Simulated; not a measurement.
Input file of a DFT run on GeSe2 with the program:

```yaml
crystal:
  lattice:
    - [-3.0550758566, 3.0550758566, 4.8566719032]
    - [3.0550758566, -3.0550758566, 4.8566719032]
    - [3.0550758566, 3.0550758566, -4.8566719032]
  atoms:
    - { symbol: Ge, position: [0.5, 0.5, 0.0] }
    - { symbol: Ge, position: [0.25, 0.75, 0.5] }
    - { symbol: Se, position: [0.3750525613, 0.858577994, -0.0164116695] }
    - { symbol: Se, position: [0.141422006, 0.1250103365, 0.5164745673] }
    - { symbol: Se, position: [0.8749896635, 0.3914642308, 1.0164116695] }
    - { symbol: Se, position: [0.6085357692, 0.6249474387, 0.4835254327] }
basis:
  ecutwfc: 420
  ecutrho_ratio: 4
kpoints:
  mp_grid: { grid: [8, 8, 8] }
hamiltonian:
  xc: pbe
scf:
  occupations: { method: gaussian, width: 0.05 }
output:
  forces: true
  stress: true
  eigenvalues: true
relax:
  f_tol: 0.01
  max_steps: 40
  cell: { stress_tol: 0.1, fix: [volume] }
```

Launched as:
```sh
dft run input.yaml --threads 4 --pin off --max-ram 7168MiB --backend cpu --events-out ev --progress --plain --runs-dir out
```

The chain of runs began from a cell as deposited in COD, expanded in volume.

Task: Predict the main results.

Result: Energy lowered by 1.2 meV/atom, pressure -0.3 GPa, gap on the mesh 1.69 eV (PBE, scalar-relativistic).

Task: About how long does the run take on 4 threads of Arm Neoverse V2, with other jobs on the host, and how much memory does it need?

Result: About 98 s, with a peak of 0.92 GiB.

Output, machine lines left out:

```
Pseudopotentials: kind: paw
Pseudopotential: Ge, paw, valence charge 14, recommended cutoff 420 eV (normal), Ge.paw
Pseudopotential: Se, paw, valence charge 16, recommended cutoff 420 eV (normal), Se.paw
Crystal: 6 atoms, lattice volume = 181.319 Å³
Basis set: ecut = 420 eV, 3505 PW (Γ), exchange–correlation on 90×90×90 points (8 copies of the dense FFT grid, shifted against one another)
Bands: 56, of which v1, the nominal top of the filled ones, is band 46 counted from 1 (45 counted from 0)
Symmetry: 4 space group operations
Space group: I-4 (ITA 82), of the structure as read, at distance tolerance 5.7e-5 Å
k-points: 78 of 512 (time reversal used)
Initial density: superposition of atomic densities (neutral atoms: chi_scale 0, normalization atom), corrected by the library's trained network
Initial wavefunctions: pseudopotential atomic-orbital guess
Functional: x = pbe(κ = 0.804, μ = 0.21951), c = pbe(β = 0.06672)
```

```
SCF iter   1: F=—  HF=-30467.820880 eV  |F-HF|=—  |Δ(HF+E_count)|=         —  Δρ=1.05e-3  dr2=1.73e-3  ethr=1.77e-3  ⟨swp⟩=6.0  Hψ=16017  notcnv=0  defer=6
SCF iter   2: F=—  HF=-30467.820384 eV  |F-HF|=—  |Δ(HF+E_count)|=   4.95e-4  Δρ=6.52e-4  dr2=5.14e-4  ethr=1.88e-6  ⟨swp⟩=2.0  Hψ=7100  notcnv=0  defer=130
SCF iter   3: F=—  HF=-30467.820636 eV  |F-HF|=—  |Δ(HF+E_count)|=   2.52e-4  Δρ=2.70e-4  dr2=1.05e-4  ethr=5.59e-7  ⟨swp⟩=2.0  Hψ=6180  notcnv=0  defer=130
SCF iter   4: F=—  HF=-30467.820825 eV  |F-HF|=—  |Δ(HF+E_count)|=   1.89e-4  Δρ=8.67e-5  dr2=1.29e-5  ethr=1.14e-7  ⟨swp⟩=2.0  Hψ=5400  notcnv=0  defer=130
SCF iter   5: F=—  HF=-30467.820881 eV  |F-HF|=—  |Δ(HF+E_count)|=   5.67e-5  Δρ=2.98e-5  dr2=1.41e-6  ethr=1.41e-8  ⟨swp⟩=2.1  Hψ=6280  notcnv=0  defer=130
SCF iter   6: F=—  HF=-30467.820882 eV  |F-HF|=—  |Δ(HF+E_count)|=   1.33e-7  Δρ=9.46e-6  dr2=2.02e-7  ethr=1.53e-9  ⟨swp⟩=2.0  Hψ=7740  notcnv=0  defer=130
SCF iter   7: F=-30467.820882 eV  HF=-30467.820882 eV  |F-HF|=3.50e-8  |Δ(HF+E_count)|=   1.10e-7  Δρ=3.22e-6  dr2=2.21e-8  ethr=1.09e-10  ⟨swp⟩=9.0  Hψ=18812  notcnv=0
SCF 1 converged in 7 iterations: F = -30467.820882 eV  dr2 = 2.21e-8
relax step   1: F+E_penalty+E_count = -30467.82088177 eV  Δ(F+E_penalty+E_count) = +0.000e0 eV  max|allowed force component| = 1.608e-1 eV/Å  Δτ_max = 0.0000 Å  P = -0.915 GPa  Ω = 181.319 Å³  fix = [volume]  reactions: volume -0.915 GPa  (7 SCF iters, dr2 threshold 1.00e-7 eV, accepted)
SCF iter   1: F=—  HF=-30467.827857 eV  |F-HF|=—  |Δ(HF+E_count)|=         —  Δρ=1.11e-3  dr2=1.23e-3  ethr=1.39e-6  ⟨swp⟩=2.0  Hψ=16014  notcnv=0
...
SCF 2 converged in 5 iterations: F = -30467.827841 eV  dr2 = 3.40e-7
SCF 3 converged in 5 iterations: F = -30467.828053 eV  dr2 = 4.72e-9
SCF 4 converged in 8 iterations: F = -30467.828266 eV  dr2 = 1.97e-11
...
SCF iter   4: F=—  HF=-30467.828271 eV  |F-HF|=—  |Δ(HF+E_count)|=   1.88e-5  Δρ=2.01e-6  dr2=4.17e-9  ethr=2.53e-11  ⟨swp⟩=2.0  Hψ=7956  notcnv=0
SCF iter   5: F=—  HF=-30467.828271 eV  |F-HF|=—  |Δ(HF+E_count)|=   2.29e-7  Δρ=5.23e-7  dr2=9.75e-10  ethr=4.53e-12  ⟨swp⟩=2.0  Hψ=7956  notcnv=0
SCF iter   6: F=-30467.828271 eV  HF=-30467.828271 eV  |F-HF|=3.64e-11  |Δ(HF+E_count)|=   3.10e-9  Δρ=1.29e-7  dr2=4.44e-11  ethr=1.00e-12  ⟨swp⟩=4.1  Hψ=13918  notcnv=0
SCF 5 converged in 6 iterations: F = -30467.828271 eV  dr2 = 4.44e-11
```

```
SCF converged after 6 iterations
Free energy (F): -30467.828271 eV
E sigma→0 (E₀):  -30467.828271 eV
Fermi energy:    5.478960 eV
--- Per-component energies (eV) ---
  E_band       = -2108.042968
  E_kinetic    = 690.567394
  E_local      = -16954.216000  (includes V_loc(G=0)·N_el)
  E_nonlocal   = -1543.270637
  E_hartree    = 7984.730427
  E_xc         = -564.412325
  E_vxc        = -516.972214  (∫ρ·V_xc dr)
  E_paw        = -11687.060990  (= ΣΔE_a)
  E_vpaw       = 246.389116  (= ΣTr[D̂ρ^β])
  E_aug_tail   = -0.001705  (compensation charges beyond the density's cutoff)
  E_ewald      = -8394.164435
  E_smearing   =  0.000000  (= −TS)
--- Forces (eV/Å), atoms counted from 1 ---
  atom   1  Ge     0.00000000     0.00000000     0.00000000
  atom   2  Ge     0.00000000     0.00000000     0.00000000
  atom   3  Se    -0.00451933    -0.00002956    -0.00016705
  atom   4  Se    -0.00002956     0.00451933     0.00016705
  atom   5  Se     0.00451933     0.00002956    -0.00016705
  atom   6  Se     0.00002956    -0.00451933     0.00016705
--- Stress (GPa, compression-positive) ---
       -0.285058       0.000000       0.000000
        0.000000      -0.285058       0.000000
        0.000000       0.000000      -0.285753
  P = ⅓ Tr σ = -0.2853 GPa (-2.853 kbar)
--- Relaxed structure (4 steps of the walk, 4 accepted, 1 SCFs on fresh bases) ---
  F+E_penalty+E_count = -30467.82827101 eV   max|allowed force component| = 4.519e-3 eV/Å   (the final SCF, on the basis selected at the relaxed cell)
  cell:  # Å, volume = 181.3188 Å³
    - [-3.06565, 3.06565, 4.82322]
    - [3.06565, -3.06565, 4.82322]
    - [3.06565, 3.06565, -4.82322]
  atoms:
    - { symbol: Ge, position: [0.5, 0.5, 0.00000] }
    - { symbol: Ge, position: [0.25000, 0.75, 0.5] }
    - { symbol: Se, position: [0.37501, 0.85441, -0.02059] }
    - { symbol: Se, position: [0.14559, 0.12500, 0.52060] }
    - { symbol: Se, position: [0.87500, 0.39560, 1.02059] }
    - { symbol: Se, position: [0.60440, 0.62499, 0.47940] }
```

Kohn–Sham gaps of semilocal functionals lie under measured ones, often by a third or more.
